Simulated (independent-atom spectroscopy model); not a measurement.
**Na₂HgO₂: photoelectron survey**

Material: Na₂HgO₂, density 5.939 g/cm³ (from a cell in the Crystallography Open Database). Simulated without chemical shifts from Dirac-Slater cross sections, dipole angular factors and TPP-2M paths; analyser transmission is flat. The TPP-2M gap parameter is set to 0, which shortens the paths if the solid is an insulator. At this photon energy non-dipole terms are ignored and TPP-2M is extrapolated. Listed are full shells bound by more than 14 eV, with kinetic energy above 150 eV and area above 1 % of the strongest (a doublet is listed only if both partners pass the cuts on binding and kinetic energy, and then whole if its stronger partner passes 1 %); Auger lines and the 2s levels of N, O and F are left out, and shallow levels are bands in real solids.

Conditions: photon energy 9251.7 eV, 60° between source and analyser.

```csv
binding energy (eV),assignment,relative intensity
64.5,Hg 5p3/2,5.5
83.1,Hg 5p1/2,3.4
99.9,Hg 4f7/2,1.9
104.0,Hg 4f5/2,1.6
127.0,Hg 5s,3.5
358.8,Hg 4d5/2,19.3
378.2,Hg 4d3/2,15.0
532.0,O 1s,4.2
576.6,Hg 4p3/2,30.1
680.2,Hg 4p1/2,17.6
802.2,Hg 4s,15.3
1070.8,Na 1s,15.2
2295.0,Hg 3d5/2,77.3
2385.0,Hg 3d3/2,59.0
2847.0,Hg 3p3/2,100.0
3279.0,Hg 3p1/2,53.5
3562.0,Hg 3s,39.8
```
